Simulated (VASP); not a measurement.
# Mg2Ge (Fm-3m) in VASP: a series of runs

Aim: see how the results for Mg2Ge move with the level of theory and the settings. Levels: PBE, PBEsol. Tasks: band structure.

Program: VASP 6.6.1. These are calculated values, not measurements. Logs are shortened: lines on timing, memory, paths and dates and some standing lists are left out, and cuts for length are marked.

## 1. The crystal as given

It takes space group Fm-3m (No. 225, cubic). The conventional cell has a = 6.378 Å, b = 6.378 Å, c = 6.378 Å, α = 90.00°, β = 90.00°, γ = 90.00°. Around Ge (site symmetry m-3m) lie 8 Mg at 2.76 Å. Around Mg (site symmetry -43m) lie 4 Ge at 2.76 Å.

## 2. Band structure, PBE

Input file INCAR:

```
  PREC = Accurate
  ENCUT = 520
  EDIFF = 1E-6
  ISMEAR = 0
  SIGMA = 0.02
  LREAL = False
  LASPH = True
  NELM = 80
  ALGO = Normal
  ISIF = 2
  LWAVE = False
  LCHARG = False
  GGA = PE
  NBANDS = 16
```

Input file KPOINTS:

```
regular mesh
0
Gamma
  8 8 8
```

Input file POSCAR:

```
Mg2Ge
1.0
    0.0000000000      3.1890000000      3.1890000000
    3.1890000000      0.0000000000      3.1890000000
    3.1890000000      3.1890000000      0.0000000000
Ge Mg
1 2
Direct
    0.0000000000      0.0000000000      0.0000000000
    0.7500000000      0.7500000000      0.7500000000
    0.2500000000      0.2500000000      0.2500000000
```

Input file KPOINTS_OPT:

```
path GXWKGLUWLK,UX
20
line-mode
reciprocal
 0.0000000000  0.0000000000  0.0000000000  G
 0.5000000000  0.0000000000  0.5000000000  X

 0.5000000000  0.0000000000  0.5000000000  X
 0.5000000000  0.2500000000  0.7500000000  W

 0.5000000000  0.2500000000  0.7500000000  W
 0.3750000000  0.3750000000  0.7500000000  K

 0.3750000000  0.3750000000  0.7500000000  K
 0.0000000000  0.0000000000  0.0000000000  G

 0.0000000000  0.0000000000  0.0000000000  G
 0.5000000000  0.5000000000  0.5000000000  L

 0.5000000000  0.5000000000  0.5000000000  L
 0.6250000000  0.2500000000  0.6250000000  U

 0.6250000000  0.2500000000  0.6250000000  U
 0.5000000000  0.2500000000  0.7500000000  W

 0.5000000000  0.2500000000  0.7500000000  W
 0.5000000000  0.5000000000  0.5000000000  L

 0.5000000000  0.5000000000  0.5000000000  L
 0.3750000000  0.3750000000  0.7500000000  K

 0.6250000000  0.2500000000  0.6250000000  U
 0.5000000000  0.0000000000  0.5000000000  X
```

Potentials or basis: VASP PAW PBE potentials, release 64 (Ge_d, Mg).

Launch:

```sh
$ cat potpaw_PBE.64/Ge_d/POTCAR potpaw_PBE.64/Mg/POTCAR > POTCAR
$ mpirun -np 1 vasp_std > vasp.out
```

OUTCAR:

```text
PREC = Accurate
   ENCUT = 520
   EDIFF = 1E-6
   ISMEAR = 0
   LREAL = False
   LASPH = True
   NELM = 80
   ISIF = 2
   GGA = PE

 ion  position               nearest neighbor table
   1  0.000  0.000  0.000-   2 2.76   2 2.76   2 2.76   2 2.76   3 2.76   3 2.76   3 2.76   3 2.76

   2  0.750  0.750  0.750-   1 2.76   1 2.76   1 2.76   1 2.76   3 3.19   3 3.19   3 3.19   3 3.19
                             3 3.19   3 3.19
   3  0.250  0.250  0.250-   1 2.76   1 2.76   1 2.76   1 2.76   2 3.19   2 3.19   2 3.19   2 3.19
                             2 3.19   2 3.19

  LATTYP: Found a face centered cubic cell.
 ALAT       =     6.3780000000

  Lattice vectors:

 A1 = (   0.0000000000,   3.1890000000,   3.1890000000)
 A2 = (   3.1890000000,   0.0000000000,   3.1890000000)
 A3 = (   3.1890000000,   3.1890000000,   0.0000000000)

Analysis of symmetry for initial positions (statically):
=====================================================================
 Subroutine PRICEL returns:
 Original cell was already a primitive cell.

 Routine SETGRP: Setting up the symmetry group for a
 face centered cubic supercell.

 Subroutine GETGRP returns: Found 48 space group operations
 (whereof 48 operations were pure point group operations)
 out of a pool of 48 trial point group operations.

The static configuration has the point symmetry O_h .

Analysis of symmetry for dynamics (positions and initial velocities):
=====================================================================
 Subroutine PRICEL returns:
 Original cell was already a primitive cell.

 Routine SETGRP: Setting up the symmetry group for a
 face centered cubic supercell.

 Subroutine GETGRP returns: Found 48 space group operations
 (whereof 48 operations were pure point group operations)
 out of a pool of 48 trial point group operations.

The dynamic configuration has the point symmetry O_h .

 Subroutine INISYM returns: Found 48 space group operations
 (whereof 48 operations are pure point group operations),
 and found     1 'primitive' translations

----------------------------------------------------------------------------------------

                                     Primitive cell

  volume of cell :      64.8625

  direct lattice vectors                    reciprocal lattice vectors
     0.000000000  3.189000000  3.189000000    -0.156788962  0.156788962  0.156788962
     3.189000000  0.000000000  3.189000000     0.156788962 -0.156788962  0.156788962
     3.189000000  3.189000000  0.000000000     0.156788962  0.156788962 -0.156788962

  length of vectors
     4.509927050  4.509927050  4.509927050     0.271566448  0.271566448  0.271566448

  position of ions in fractional coordinates (direct lattice)
     0.000000000  0.000000000  0.000000000
     0.750000000  0.750000000  0.750000000
     0.250000000  0.250000000  0.250000000

  ion indices of the primitive-cell ions
   primitive index   ion index
                 1           1
                 2           2
                 3           3

----------------------------------------------------------------------------------------

 KPOINTS: regular mesh

Automatic generation of k-mesh.
 Grid dimensions read from file:
 generate k-points for:    8    8    8

 Generating k-lattice:

  Cartesian coordinates                     Fractional coordinates (reciprocal lattice)
    -0.019598620  0.019598620  0.019598620     0.125000000  0.000000000  0.000000000
     0.019598620 -0.019598620  0.019598620     0.000000000  0.125000000  0.000000000
     0.019598620  0.019598620 -0.019598620     0.000000000  0.000000000  0.125000000

  Length of vectors
     0.033945806  0.033945806  0.033945806

  Shift w.r.t. Gamma in fractional coordinates (k-lattice)
     0.000000000  0.000000000  0.000000000

 Subroutine IBZKPT returns following result:
 ===========================================

 Found     29 irreducible k-points:

 Following reciprocal coordinates:
            Coordinates               Weight
  0.000000  0.000000  0.000000      1.000000
  0.125000  0.000000  0.000000      8.000000
  0.250000  0.000000  0.000000      8.000000
  0.375000  0.000000  0.000000      8.000000
  0.500000  0.000000  0.000000      4.000000
  0.125000  0.125000  0.000000      6.000000
[... 16 lines left out ...]
  0.500000  0.250000  0.125000     48.000000
 -0.375000  0.250000  0.125000     24.000000
 [... further k-points ...]
   k-points           NKPTS =     29   k-points in BZ     NKDIM =     29   number of bands    NBANDS=     16
   number of dos      NEDOS =    301   number of ions     NIONS =      3
   total plane-waves  NPLWV =  46656
   dimension x,y,z NGX =    36 NGY =   36 NGZ =   36
   dimension x,y,z NGXF=    72 NGYF=   72 NGZF=   72
   ions per type =               1   2
   NGX,Y,Z   is equivalent  to a cutoff of  13.27, 13.27, 13.27 a.u.
   NGXF,Y,Z  is equivalent  to a cutoff of  26.54, 26.54, 26.54 a.u.
 SYSTEM =  unknown system
   PREC   = accura    normal or accurate (medium, high low for compatibility)
   ISTART =      0    job   : 0-new  1-cont  2-samecut
   ICHARG =      2    charge: 1-file 2-atom 10-const
   ISPIN  =      1    spin polarized calculation?
   LNONCOLLINEAR =      F non collinear calculations
   LSORBIT =      F    spin-orbit coupling
   LASPH  =      T    aspherical Exc in radial PAW
   ENCUT  =  520.0 eV  38.22 Ry    6.18 a.u.   8.39  8.39  8.39*2*pi/ulx,y,z
   NELM   =     80;   NELMIN=  2; NELMDL= -5     # of ELM steps
   EDIFF  = 0.1E-05   stopping-criterion for ELM
   LREAL  =      F    real-space projection
   EDIFFG = 0.1E-04   stopping-criterion for IOM
   NSW    =      0    number of steps for IOM
   IBRION =     -1    ionic relax: 0-MD 1-quasi-New 2-CG
   NFREE  =      0    steps in history (QN), initial steepest desc. (CG)
   ISIF   =      2    stress and relaxation
   ISYM   =      2    0-nonsym 1-usesym 2-fastsym
   POTIM  = 0.5000    time-step for ionic-motion
   TEBEG  =    0.0;   TEEND  =   0.0 temperature during run
   PSTRESS=    0.0 pullay stress
   NELECT =      18.0000    total number of electrons
   NUPDOWN=      -1.0000    fix difference up-down
   EMIN   =  10.00;   EMAX   =-10.00  energy-range for DOS
   EFERMI =   0.00;   METHOD = LEGACY
   ISMEAR =     0;   SIGMA  =   0.02  broadening in eV -4-tet -1-fermi 0-gaus
   EFERMI_NEDOS =   21; number of points for ismear=-14 and -15
   IALGO  =     38    algorithm
   IMIX   =      4    mixing-type and parameters
     AMIX     =   0.40;   BMIX     =  1.00
     AMIX_MAG =   1.60;   BMIX_MAG =  1.00
  volume/ion in A,a.u.               =      21.62       145.90
  Fermi-wavevector in a.u.,A,eV,Ry     =   1.067828  2.017902 15.514122  1.140256
  Thomas-Fermi vector in A             =   2.203456
   LORBIT       =      0    0 simple, 1 ext, 2 COOP (PROOUT), +10 PAW based schemes
   GGA     = PE    functional components
   LHFCALC =     F    Hartree Fock is set to
   AEXX    =    0.0000 exact exchange contribution
   IVDW    =     0    specifies the selected vdW correction
   LEPSILON=     F    determine dielectric tensor
   LRPA    =     F    only Hartree local field effects (RPA)
 non-spin polarized calculation
 Gauss-broadening in eV      SIGMA  =   0.02
  energy-cutoff  :      520.00
  volume of cell :       64.86
 maximum number of plane-waves:      1807
 NGX is ok and might be reduce to    36
   NGX = 17   NGY = 17   NGZ = 17

 number of electron      18.0000009 magnetization

 Free energy of the ion-electron system (eV)
  ---------------------------------------------------
  ext. energy  EPLUGINS =         0.00000000
  ---------------------------------------------------
  free energy    TOTEN  =        -8.35458463 eV

  energy without entropy =       -8.35458463  energy(sigma->0) =       -8.35458463

 E-fermi :   3.6149     XC(G=0):  -9.0919

 val. band max:        3.5432705347   @ k =   0.0000   0.0000   0.0000
 cond. band min:       3.6864915429   @ k =   0.5000   0.5000   0.0000
 fundamental gap:      0.1432210082
 Fermi energy:         3.6148854883

 k-point     1 :       0.0000    0.0000    0.0000
  band No.  band energies     occupation
      1     -20.1478      2.00000
      2     -20.1478      2.00000
      3     -20.1478      2.00000
      4     -20.1296      2.00000
      5     -20.1296      2.00000
      6      -6.2144      2.00000
[... 8 lines left out ...]
     15       9.6537      0.00000
     16       9.7079      0.00000

 k-point     2 :       0.1250    0.0000    0.0000
  band No.  band energies     occupation
      1     -20.1477      2.00000
      2     -20.1476      2.00000
      3     -20.1476      2.00000
      4     -20.1296      2.00000
      5     -20.1296      2.00000
      6      -6.0845      2.00000
[... 8 lines left out ...]
     15       8.8562      0.00000
     16      10.0469      0.00000

 k-point     3 :       0.2500    0.0000    0.0000
  band No.  band energies     occupation
      1     -20.1477      2.00000
      2     -20.1472      2.00000
      3     -20.1472      2.00000
      4     -20.1295      2.00000
      5     -20.1295      2.00000
      6      -5.7214      2.00000
[... 8 lines left out ...]
     15       8.8232      0.00000
     16       9.4554      0.00000

 k-point     4 :       0.3750    0.0000    0.0000
  band No.  band energies     occupation
      1     -20.1476      2.00000
      2     -20.1468      2.00000
      3     -20.1468      2.00000
      4     -20.1294      2.00000
      5     -20.1294      2.00000
      6      -5.2416      2.00000
[... 8 lines left out ...]
     15      10.0897      0.00000
     16      10.5349      0.00000
[... 324 lines left out ...]
 k-point    22 :       0.3750    0.2500    0.1250
  band No.  band energies     occupation
      1     -20.1480      2.00000
      2     -20.1467      2.00000
      3     -20.1467      2.00000
      4     -20.1298      2.00000
      5     -20.1292      2.00000
      6      -5.4175      2.00000
[... 8 lines left out ...]
     15      11.2455      0.00000
     16      11.7339      0.00000

 k-point    23 :       0.5000    0.2500    0.1250
  band No.  band energies     occupation
      1     -20.1477      2.00000
      2     -20.1468      2.00000
      3     -20.1463      2.00000
      4     -20.1297      2.00000
      5     -20.1291      2.00000
      6      -4.9855      2.00000
[... 8 lines left out ...]
     15      11.1797      0.00000
     16      11.7390      0.00000

 k-point    24 :      -0.3750    0.2500    0.1250
  band No.  band energies     occupation
      1     -20.1473      2.00000
      2     -20.1470      2.00000
      3     -20.1461      2.00000
      4     -20.1296      2.00000
      5     -20.1292      2.00000
      6      -4.7570      2.00000
[... 8 lines left out ...]
     15      10.9880      0.00000
     16      12.1927      0.00000

 [... further k-points ...]

------------------------ aborting loop because EDIFF is reached ----------------------------------------

  FORCE on cell =-STRESS in cart. coord.  units (eV):
  Direction    XX          YY          ZZ          XY          YZ          ZX
  --------------------------------------------------------------------------------------
  -------------------------------------------------------------------------------------
  Total        0.3585044      0.3585044      0.3585044      0.0000000      0.0000000     -0.0000000
  in kB        8.8554687      8.8554687      8.8554687      0.0000000      0.0000000     -0.0000000
  external PRESSURE =       8.8554687 kB  Pullay stress =       0.0000000 kB

 VOLUME and BASIS-vectors are now :
 -----------------------------------------------------------------------------
  energy-cutoff  :      520.00
  volume of cell :       64.86
      direct lattice vectors                 reciprocal lattice vectors
     0.000000000  3.189000000  3.189000000    -0.156788962  0.156788962  0.156788962
     3.189000000  0.000000000  3.189000000     0.156788962 -0.156788962  0.156788962
     3.189000000  3.189000000  0.000000000     0.156788962  0.156788962 -0.156788962

 POSITION                                       TOTAL-FORCE (eV/Angst)
 -----------------------------------------------------------------------------------
      0.00000      0.00000      0.00000        -0.000000     -0.000000     -0.000000
      4.78350      4.78350      4.78350         0.000000      0.000000      0.000000
      1.59450      1.59450      1.59450        -0.000000     -0.000000     -0.000000
 -----------------------------------------------------------------------------------
    total drift:                               -0.000000      0.000000      0.000000

  FREE ENERGIE OF THE ION-ELECTRON SYSTEM (eV)
  ---------------------------------------------------
  free  energy   TOTEN  =        -8.3545846327 eV

  energy  without entropy=       -8.3545846324  energy(sigma->0) =       -8.35458463
```

It took 54 s on 1 thread of Intel Xeon 6975P-C (Granite Rapids), shared host; peak memory 0.21 GiB.

Results:

```
Free energy             : -8.3546 eV
Pressure                : 0.9 GPa
Band gap on the k mesh  : 0.14 eV, indirect (least direct gap 1.06 eV)
Band gap along the path : 0.14 eV, indirect (least direct gap 1.06 eV)
```

Levels at the corners of the path, in eV from the valence-band top:
```csv
point,band 5,band 6,band 7,band 8,band 9,band 10,band 11,band 12,band 13,band 14
Γ,-23.67,-9.76,0.00,0.00,0.00,1.06,2.83,2.83,2.83,6.11
X,-23.67,-8.06,-4.54,-2.01,-2.01,0.14,0.55,7.91,7.91,8.87
X,-23.67,-8.06,-4.54,-2.01,-2.01,0.14,0.55,7.91,7.91,8.87
W,-23.67,-8.03,-3.68,-3.68,-2.71,2.78,3.74,3.79,3.79,8.45
W,-23.67,-8.03,-3.68,-3.68,-2.71,2.78,3.74,3.79,3.79,8.45
K,-23.67,-8.08,-4.10,-3.52,-1.68,0.71,3.13,6.06,6.10,6.39
K,-23.67,-8.08,-4.10,-3.52,-1.68,0.71,3.13,6.06,6.10,6.39
Γ,-23.67,-9.76,0.00,0.00,0.00,1.06,2.83,2.83,2.83,6.11
Γ,-23.67,-9.76,0.00,0.00,0.00,1.06,2.83,2.83,2.83,6.11
L,-23.67,-8.52,-4.86,-0.74,-0.74,1.02,2.76,2.76,4.84,8.06
L,-23.67,-8.52,-4.86,-0.74,-0.74,1.02,2.76,2.76,4.84,8.06
U,-23.67,-8.08,-4.10,-3.52,-1.68,0.71,3.13,6.06,6.10,6.39
U,-23.67,-8.08,-4.10,-3.52,-1.68,0.71,3.13,6.06,6.10,6.39
W,-23.67,-8.03,-3.68,-3.68,-2.71,2.78,3.74,3.79,3.79,8.45
W,-23.67,-8.03,-3.68,-3.68,-2.71,2.78,3.74,3.79,3.79,8.45
L,-23.67,-8.52,-4.86,-0.74,-0.74,1.02,2.76,2.76,4.84,8.06
L,-23.67,-8.52,-4.86,-0.74,-0.74,1.02,2.76,2.76,4.84,8.06
K,-23.67,-8.08,-4.10,-3.52,-1.68,0.71,3.13,6.06,6.10,6.39
U,-23.67,-8.08,-4.10,-3.52,-1.68,0.71,3.13,6.06,6.10,6.39
X,-23.67,-8.06,-4.54,-2.01,-2.01,0.14,0.55,7.91,7.91,8.87
```

Expect the measured gap to be larger: semilocal functionals such as PBE lack the derivative discontinuity.

## 3. Band structure, PBEsol

Changes to INCAR since step 2:

```diff
@@ -12,3 +12,3 @@
   LCHARG = False
-  GGA = PE
+  GGA = PS
   NBANDS = 16
```

KPOINTS is that of step 2.

POSCAR is that of step 2.

KPOINTS_OPT is that of step 2.

Potentials or basis: VASP PAW PBE potentials, release 64 (Ge_d, Mg).

Launch:

```sh
$ cat potpaw_PBE.64/Ge_d/POTCAR potpaw_PBE.64/Mg/POTCAR > POTCAR
$ mpirun -np 1 vasp_std > vasp.out
```

Run time: 53 s. Hardware: 1 thread of Intel Xeon 6975P-C (Granite Rapids), shared host; peak memory 0.22 GiB.

It converged, with:

| Quantity | Value |
| --- | --- |
| Free energy | -9.2407 eV |
| Pressure | -0.4 GPa |
| Band gap on the k mesh | 0.09 eV, indirect (least direct gap 1.00 eV) |
| Band gap along the path | 0.09 eV, indirect (least direct gap 1.00 eV) |

Levels at the corners of the path, in eV from the valence-band top:
| point | band 5 | band 6 | band 7 | band 8 | band 9 | band 10 | band 11 | band 12 | band 13 | band 14 |
| --- | --- | --- | --- | --- | --- | --- | --- | --- | --- | --- |
| Γ | -23.62 | -9.77 | 0.00 | 0.00 | 0.00 | 1.00 | 2.83 | 2.83 | 2.83 | 6.11 |
| X | -23.62 | -8.07 | -4.53 | -2.02 | -2.02 | 0.09 | 0.57 | 7.88 | 7.88 | 8.86 |
| X | -23.62 | -8.07 | -4.53 | -2.02 | -2.02 | 0.09 | 0.57 | 7.88 | 7.88 | 8.86 |
| W | -23.62 | -8.04 | -3.68 | -3.68 | -2.73 | 2.73 | 3.71 | 3.80 | 3.80 | 8.42 |
| W | -23.62 | -8.04 | -3.68 | -3.68 | -2.73 | 2.73 | 3.71 | 3.80 | 3.80 | 8.42 |
| K | -23.62 | -8.09 | -4.10 | -3.52 | -1.68 | 0.68 | 3.12 | 6.02 | 6.08 | 6.39 |
| K | -23.62 | -8.09 | -4.10 | -3.52 | -1.68 | 0.68 | 3.12 | 6.02 | 6.08 | 6.39 |
| Γ | -23.62 | -9.77 | 0.00 | 0.00 | 0.00 | 1.00 | 2.83 | 2.83 | 2.83 | 6.11 |
| Γ | -23.62 | -9.77 | 0.00 | 0.00 | 0.00 | 1.00 | 2.83 | 2.83 | 2.83 | 6.11 |
| L | -23.62 | -8.53 | -4.87 | -0.73 | -0.73 | 1.01 | 2.75 | 2.75 | 4.77 | 8.04 |
| L | -23.62 | -8.53 | -4.87 | -0.73 | -0.73 | 1.01 | 2.75 | 2.75 | 4.77 | 8.04 |
| U | -23.62 | -8.09 | -4.10 | -3.52 | -1.68 | 0.68 | 3.12 | 6.02 | 6.08 | 6.39 |
| U | -23.62 | -8.09 | -4.10 | -3.52 | -1.68 | 0.68 | 3.12 | 6.02 | 6.08 | 6.39 |
| W | -23.62 | -8.04 | -3.68 | -3.68 | -2.73 | 2.73 | 3.71 | 3.80 | 3.80 | 8.42 |
| W | -23.62 | -8.04 | -3.68 | -3.68 | -2.73 | 2.73 | 3.71 | 3.80 | 3.80 | 8.42 |
| L | -23.62 | -8.53 | -4.87 | -0.73 | -0.73 | 1.01 | 2.75 | 2.75 | 4.77 | 8.04 |
| L | -23.62 | -8.53 | -4.87 | -0.73 | -0.73 | 1.01 | 2.75 | 2.75 | 4.77 | 8.04 |
| K | -23.62 | -8.09 | -4.10 | -3.52 | -1.68 | 0.68 | 3.12 | 6.02 | 6.08 | 6.39 |
| U | -23.62 | -8.09 | -4.10 | -3.52 | -1.68 | 0.68 | 3.12 | 6.02 | 6.08 | 6.39 |
| X | -23.62 | -8.07 | -4.53 | -2.02 | -2.02 | 0.09 | 0.57 | 7.88 | 7.88 | 8.86 |

Caveat: the PAW data sets were made with another functional, which shifts forces and pressure a little.
